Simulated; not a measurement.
# I (Cmce): a series of runs

Aim: see how the results for I move with the level of theory and the settings. Levels: PBEsol, RPBE, PBE. Tasks: band structure.

Everything below comes from runs of the program. Logs are shortened: lines on timing, memory, paths and dates and some standing lists are left out, and cuts for length are marked.

**1. The structure**

The structure is orthorhombic, space group Cmce (No. 64). Conventional cell: a = 7.270 Å, b = 4.790 Å, c = 9.793 Å, α = 90.00°, β = 90.00°, γ = 90.00°. I (site symmetry m) is surrounded by 1 I at 2.68 Å.

**2. Band structure, PBEsol, spin-orbit coupling, no magnetisation**

input.yaml reads:

```yaml
crystal:
  lattice:
    - [3.635035, -2.39502, 0.0]
    - [3.635035, 2.39502, 0.0]
    - [0.0, 0.0, 9.79344]
  atoms:
    - { symbol: I, position: [0.6493, 0.3507, 0.3844] }
    - { symbol: I, position: [0.1493, 0.8507, 0.1156] }
    - { symbol: I, position: [0.3507, 0.6493, 0.6156] }
    - { symbol: I, position: [0.8507, 0.1493, 0.8844] }
hamiltonian:
  xc: pbesol
  pseudopotentials: { kind: paw_fr }
magnetization:
  noncollinear: true
  spin_orbit: true
kpoints:
  mp_grid: { grid: [5, 5, 3] }
  band_path:
    path:
      - [[0.0, 0.0, 0.0], [0.3585278261, -0.3585278261, 0.0], [0.0, -0.5, 0.0], [0.0, -0.5, -0.5], [0.3585278261, -0.3585278261, -0.5], [0.0, 0.0, -0.5], [0.0, 0.0, 0.0], [-0.5, -0.5, 0.0], [-0.3585278261, -0.6414721739, 0.0], [-0.3585278261, -0.6414721739, -0.5], [-0.5, -0.5, -0.5], [-0.5, -0.5, 0.0]]
      - [[0.0, 0.0, -0.5], [-0.5, -0.5, -0.5]]
    npoints: 14
scf:
  occupations: { method: fermi_dirac, width: 0.05 }
  n_extra_bands: 10
output:
  forces: true
  stress: true
  eigenvalues: true
  fatbands: true
  write_density: true
  write_potential: true
  elf: true
  volumetric_format: npy
```

Potentials or basis: built-in PAW.

Launch:

```console
> dft run input.yaml --threads 2 --pin off --max-ram 5632MiB --backend cpu --events-out ev --progress --plain --runs-dir out
```

Standard output:

```text
Warning: RAYON_NUM_THREADS=2 ignored (pool sized by the plan → 2); use --threads N
scf.n_extra_bands = 10 over 68 filled bands (N_el = 68.0): the run solves 78 bands
Engine: dft, x86_64-unknown-linux-gnu
Pseudopotentials: kind: paw_fr
Pseudopotential: I, paw_fr, valence charge 17, recommended cutoff 420 eV (normal), I.paw#standard-fr
Functional definition: PBEsol
  exchange = pbesol_x
  correlation = pbesol_c
non-collinear run that drives no moment, with spin-orbit: no starting moment large enough to seed its density (crystal.atoms[].spin), no starting occupations that ask for one, no magnetisation constraint and no magnetic field, so the semilocal B_xc is pinned to zero
Crystal: 4 atoms, lattice volume = 170.523 Å³
Basis set: ecut = 420 eV, 3337 PW (Γ), exchange–correlation on 60×60×144 points (8 copies of the dense FFT grid, shifted against one another)
Bands: 78, of which v1, the nominal top of the filled ones, is band 68 counted from 1 (67 counted from 0)
Symmetry: 8 space group operations + 8 with time reversal
Magnetic group: BNS 64.470 (UNI 568), of the structure as read, at distance tolerance 5.5e-5 Å
k-points: 18 of 75
Projection manifold: j_resolved (fully-relativistic pseudo-atomic orbitals)
Non-local potential: I, projectors of the file, l = 0: 2, l = 1: 4, l = 2: 4, l = 3: 4
PAW form: soft (Blöchl's): semilocal exchange-correlation on the pseudo side does not see the compensation charge
PAW frozen core: I, regenerated for the run's functional, and the local potential with it (the file was generated under x = pbe(κ = 0.804, μ = 0.2195149727645171), c = pbe(β = 0.06672455060314922))
PAW one-centre angular grid: I, 590 points (default); XC on 64 Gauss nodes
Initial density: superposition of atomic densities (chi_scale 0.1, normalization cell)
Initial wavefunctions: pseudopotential atomic-orbital guess
Functional: x = pbesol(κ = 0.804, μ = 0.12345679012345678), c = pbesol(β = 0.046)
SCF iter   1: F=—  HF=-29741.169545 eV  |F-HF|=—  |Δ(HF+E_count)|=         —  Δρ=2.05e-2  dr2=6.59e-1  dr2_m=0.00e0 (ungated)  ethr=3.10e-3  |M|=0.00e0 ∫|m|=0.00e0 μB  |m|>n=0.0e0 m-floor=0.0e0 τ_xc=0.0e0  β_m=0.30  ⟨swp⟩=11.7  Hψ=3992  notcnv=0  defer=2
preconditioner: auto → Resta (q_TF=auto, 2.341 Å⁻¹)  ε∞=3.6  [insulator: Δε(μ)=1.289 eV  Ē_g=9.380 eV  σ=0.050 eV  W_gap=1.00  n_scr=36 (ndim 8)  ℏωp=15.0 eV  f_vac=0.057  D(μ)=0.00/eV (n_scr^D=0)  ε∞_Penn≈3.6]
spin=Noncollinear: Resta preconditioning applied to the charge; magnetization (m_x, m_y, m_z) channels mix plain (no charge-response kernel on spin).
SCF iter   2: F=—  HF=-29741.049318 eV  |F-HF|=—  |Δ(HF+E_count)|=   1.20e-1  Δρ=1.47e-2  dr2=3.39e-1  dr2_m=0.00e0 (ungated)  ethr=9.70e-4  |M|=0.00e0 ∫|m|=0.00e0 μB  |m|>n=0.0e0 m-floor=0.0e0 τ_xc=0.0e0  β_m=0.65  ⟨swp⟩=2.1  Hψ=886  notcnv=0  defer=38
SCF iter   3: F=—  HF=-29740.924811 eV  |F-HF|=—  |Δ(HF+E_count)|=   1.25e-1  Δρ=1.34e-3  dr2=3.81e-3  dr2_m=0.00e0 (ungated)  ethr=4.98e-4  |M|=0.00e0 ∫|m|=0.00e0 μB  |m|>n=0.0e0 m-floor=0.0e0 τ_xc=0.0e0  β_m=0.63  ⟨swp⟩=3.3  Hψ=1056  notcnv=0  defer=48
SCF iter   4: F=—  HF=-29740.924637 eV  |F-HF|=—  |Δ(HF+E_count)|=   1.74e-4  Δρ=5.78e-4  dr2=6.47e-4  dr2_m=0.00e0 (ungated)  ethr=5.60e-6  |M|=0.00e0 ∫|m|=0.00e0 μB  |m|>n=0.0e0 m-floor=0.0e0 τ_xc=0.0e0  β_m=0.82  ⟨swp⟩=2.8  Hψ=1438  notcnv=0  defer=36
SCF iter   5: F=—  HF=-29740.924964 eV  |F-HF|=—  |Δ(HF+E_count)|=   3.27e-4  Δρ=1.28e-4  dr2=4.64e-5  dr2_m=0.00e0 (ungated)  ethr=9.51e-7  |M|=0.00e0 ∫|m|=0.00e0 μB  |m|>n=0.0e0 m-floor=0.0e0 τ_xc=0.0e0  β_m=0.90  ⟨swp⟩=2.0  Hψ=864  notcnv=0  defer=36
SCF iter   6: F=—  HF=-29740.925061 eV  |F-HF|=—  |Δ(HF+E_count)|=   9.67e-5  Δρ=3.82e-5  dr2=4.02e-6  dr2_m=0.00e0 (ungated)  ethr=6.82e-8  |M|=0.00e0 ∫|m|=0.00e0 μB  |m|>n=0.0e0 m-floor=0.0e0 τ_xc=0.0e0  β_m=0.95  ⟨swp⟩=2.0  Hψ=939  notcnv=0  defer=36
SCF iter   7: F=—  HF=-29740.925063 eV  |F-HF|=—  |Δ(HF+E_count)|=   2.17e-6  Δρ=1.32e-5  dr2=2.98e-7  dr2_m=0.00e0 (ungated)  ethr=5.92e-9  |M|=0.00e0 ∫|m|=0.00e0 μB  |m|>n=0.0e0 m-floor=0.0e0 τ_xc=0.0e0  β_m=0.89  ⟨swp⟩=2.0  Hψ=1300  notcnv=0  defer=36
SCF iter   8: F=-29740.925063 eV  HF=-29740.925063 eV  |F-HF|=5.03e-9  |Δ(HF+E_count)|=   2.88e-8  Δρ=3.37e-6  dr2=2.47e-8  dr2_m=0.00e0 (ungated)  ethr=1.47e-10  |M|=0.00e0 ∫|m|=0.00e0 μB  |m|>n=0.0e0 m-floor=0.0e0 τ_xc=0.0e0  ⟨swp⟩=18.1  Hψ=5313  notcnv=0
SCF 1 converged in 8 iterations: F = -29740.925063 eV  dr2 = 2.47e-8
NSCF: frozen V_eff on 170 k-points
SCF converged after 8 iterations
Magnetization: |M| = 0.0000 μB,  M = (+0.0000, +0.0000, +0.0000) μB
Absolute magnetization: 0.0000 μB (∫|m|)
  site 0: m = (+0.0000, +0.0000, +0.0000) μB, |m| = 0.0000 μB  (R = 1.10 Å)
  site 1: m = (+0.0000, +0.0000, +0.0000) μB, |m| = 0.0000 μB  (R = 1.10 Å)
  site 2: m = (+0.0000, +0.0000, +0.0000) μB, |m| = 0.0000 μB  (R = 1.10 Å)
  site 3: m = (+0.0000, +0.0000, +0.0000) μB, |m| = 0.0000 μB  (R = 1.10 Å)
Free energy (F): -29740.925063 eV
Harris-Foulkes:  -29740.925063 eV  (|F-HF|=5.03e-9)
Internal energy: -29740.925058 eV  (E = F + TS)
E sigma→0 (E₀):  -29740.925061 eV
Entropy (-TS):   -0.000005 eV (-0.001 meV/atom)
Fermi energy:    5.468976 eV
--- Per-component energies (eV) ---
  E_band       = -1595.576449
  E_kinetic    = 756.667281
  E_local      = -8232.185787  (includes V_loc(G=0)·N_el)
  E_nonlocal   = -355.992850
  E_hartree    = 4204.082326
  E_xc         = -507.636163
  E_vxc        = -511.784860  (∫ρ·V_xc dr)
  E_paw        = -18954.581290  (= ΣΔE_a)
  E_vpaw       = -1660.444382  (= ΣTr[D̂ρ^β])
  E_aug_tail   = 0.000053  (compensation charges beyond the density's cutoff)
  E_ewald      = -6652.942316
  E_core_change = 1.663689  (= ΣΔE_core)
  E_smearing   = -0.000005  (= −TS)
  E_closure    = 0.000000  (closes the sum)
  Σ components = -29740.925063   (vs F -29740.925063, Δ=0.00e0)
--- Forces (eV/Å), atoms counted from 1 ---
  atom   1  I      0.00000000    -0.41758778    -0.80438314
  atom   2  I     -0.00000000    -0.41758778     0.80438314
  atom   3  I     -0.00000000     0.41758778     0.80438314
  atom   4  I      0.00000000     0.41758778    -0.80438314
  max |Σ_I F_I| component: 2.22e-16 eV/Å
--- Stress (GPa, compression-positive) ---
       -0.071904       0.000000      -0.000000
        0.000000      -0.147763       0.000000
       -0.000000       0.000000       1.390163
  P = ⅓ Tr σ = 0.3902 GPa (3.902 kbar)
--- Band table (eV; the first three rows and the last of 18) ---
  k-point 0: bands = ["-40.9626", "-40.9626", "-40.9614", "-40.9614", "-40.9326", "-40.9326", "-40.9315", "-40.9315", "-40.6733", "-40.6733", "-40.6731", "-40.6731", "-40.6675", "-40.6675", "-40.6673", "-40.6673", "-39.2799", "-39.2799", "-39.2780", "-39.2780", "-39.2269", "-39.2269", "-39.2249", "-39.2249", "-39.1237", "-39.1237", "-39.1225", "-39.1225", "-39.1015", "-39.1015", "-39.1003", "-39.1003", "-38.8864", "-38.8864", "-38.8861", "-38.8861", "-38.8829", "-38.8829", "-38.8827", "-38.8827", "-8.8538", "-8.8538", "-8.3921", "-8.3921", "-6.7940", "-6.7940", "-5.8356", "-5.8356", "0.0896", "0.0896", "1.4388", "1.4388", "2.5843", "2.5843", "2.8895", "2.8895", "3.4604", "3.4604", "3.5720", "3.5720", "3.7650", "3.7650", "4.1090", "4.1090", "4.8109", "4.8109", "4.8760", "4.8760", "6.1040", "6.1040", "7.0446", "7.0446", "9.8525", "9.8525", "9.9078", "9.9078", "10.0822", "10.0822"]
  k-point 1: bands = ["-40.9623", "-40.9623", "-40.9617", "-40.9617", "-40.9323", "-40.9323", "-40.9317", "-40.9317", "-40.6733", "-40.6733", "-40.6732", "-40.6732", "-40.6675", "-40.6675", "-40.6674", "-40.6674", "-39.2794", "-39.2794", "-39.2785", "-39.2785", "-39.2264", "-39.2264", "-39.2254", "-39.2254", "-39.1234", "-39.1234", "-39.1228", "-39.1228", "-39.1012", "-39.1012", "-39.1006", "-39.1006", "-38.8863", "-38.8863", "-38.8862", "-38.8862", "-38.8829", "-38.8829", "-38.8827", "-38.8827", "-8.7638", "-8.7638", "-8.5412", "-8.5412", "-6.5331", "-6.5331", "-6.0637", "-6.0637", "0.3757", "0.3757", "1.0097", "1.0097", "2.8272", "2.8272", "3.0005", "3.0005", "3.4055", "3.4055", "3.5757", "3.5757", "3.8032", "3.8032", "3.9699", "3.9699", "4.7990", "4.7990", "4.8328", "4.8328", "6.2161", "6.2161", "6.6726", "6.6726", "10.1453", "10.1453", "10.3066", "10.3066", "10.3825", "10.3825"]
  k-point 2: bands = ["-40.9625", "-40.9625", "-40.9615", "-40.9615", "-40.9325", "-40.9325", "-40.9316", "-40.9316", "-40.6733", "-40.6733", "-40.6732", "-40.6732", "-40.6674", "-40.6674", "-40.6673", "-40.6673", "-39.2797", "-39.2797", "-39.2782", "-39.2782", "-39.2267", "-39.2267", "-39.2251", "-39.2251", "-39.1235", "-39.1235", "-39.1226", "-39.1226", "-39.1014", "-39.1014", "-39.1004", "-39.1004", "-38.8862", "-38.8862", "-38.8861", "-38.8861", "-38.8829", "-38.8829", "-38.8827", "-38.8827", "-8.7344", "-8.7344", "-8.3466", "-8.3466", "-6.7003", "-6.7003", "-5.9337", "-5.9337", "0.1057", "0.1057", "1.1197", "1.1197", "2.0569", "2.0569", "2.4151", "2.4151", "3.1635", "3.1635", "3.3754", "3.3754", "3.8235", "3.8235", "4.2934", "4.2934", "4.6546", "4.6546", "4.7854", "4.7854", "6.1966", "6.1966", "6.8383", "6.8383", "10.4659", "10.4659", "10.5416", "10.5416", "10.7503", "10.7503"]
  k-point 17: bands = ["-40.9622", "-40.9622", "-40.9617", "-40.9617", "-40.9322", "-40.9322", "-40.9318", "-40.9318", "-40.6732", "-40.6732", "-40.6732", "-40.6732", "-40.6673", "-40.6673", "-40.6672", "-40.6672", "-39.2793", "-39.2793", "-39.2785", "-39.2785", "-39.2263", "-39.2263", "-39.2255", "-39.2255", "-39.1233", "-39.1233", "-39.1228", "-39.1228", "-39.1010", "-39.1010", "-39.1005", "-39.1005", "-38.8860", "-38.8860", "-38.8859", "-38.8859", "-38.8828", "-38.8828", "-38.8827", "-38.8827", "-8.4202", "-8.4202", "-8.2744", "-8.2744", "-6.3360", "-6.3360", "-6.0621", "-6.0621", "0.4229", "0.4229", "0.7195", "0.7195", "1.3362", "1.3362", "1.5963", "1.5963", "2.2495", "2.2495", "2.6487", "2.6487", "3.3386", "3.3386", "3.6184", "3.6184", "4.1623", "4.1623", "4.3773", "4.3773", "6.2915", "6.2915", "6.5156", "6.5156", "10.7706", "10.7706", "11.1051", "11.1051", "11.2842", "11.2842"]
```

It took 3.5 min on 2 threads of Intel Xeon Platinum 8488C (Sapphire Rapids), shared host; peak memory 2.3 GiB.

Results:

```yaml
Free_energy: -29740.9251 eV
Pressure: 0.4 GPa
Largest_force: 0.906 eV/Å
Band_gap_on_the_k_mesh: 1.07 eV, indirect (least direct gap 1.23 eV)
Band_gap_along_the_path: 0.99 eV, indirect (least direct gap 1.17 eV)
```

Forces in eV/Å, atoms in the order of the input:
```
I    0.000 -0.418 -0.804
I    0.000 -0.418  0.804
I    0.000  0.418  0.804
I    0.000  0.418 -0.804
```

Stress tensor (GPa, compression positive):
```
-0.07  0.00  0.00
 0.00 -0.15  0.00
 0.00  0.00  1.39
```

Levels at the corners of the path, in eV from the valence-band top:
```tsv
point	band 66	band 67	band 68	band 69	band 70	band 71
Γ	-0.15	-0.09	-0.09	1.14	1.14	2.08
X	-0.82	-0.34	-0.34	1.45	1.45	1.68
S	-0.56	-0.56	-0.56	2.05	2.05	2.05
R	-0.14	0.00	0.00	1.44	1.44	1.45
A	-0.58	-0.58	-0.58	1.52	1.52	1.52
Z	-0.16	-0.16	-0.16	1.44	1.44	1.44
Γ	-0.15	-0.09	-0.09	1.14	1.14	2.08
Y	-0.91	-0.40	-0.40	0.99	0.99	1.68
X1	-0.82	-0.34	-0.34	1.45	1.45	1.68
A1	-0.58	-0.58	-0.58	1.52	1.52	1.52
T	-1.02	-1.02	-1.02	1.19	1.19	1.19
Y	-0.91	-0.40	-0.40	0.99	0.99	1.68
Z	-0.16	-0.16	-0.16	1.44	1.44	1.44
T	-1.02	-1.02	-1.02	1.19	1.19	1.19
```

Caveat: the k mesh misses the band edges, so the gap on the mesh is wider than the one along the path; the PAW data sets come from PBE, with cores solved anew for the run's functional, which leaves a small shift of forces and pressure. As with any semilocal functional, this PBEsol gap is likely too small.

(Continued in part 2 of 2.)
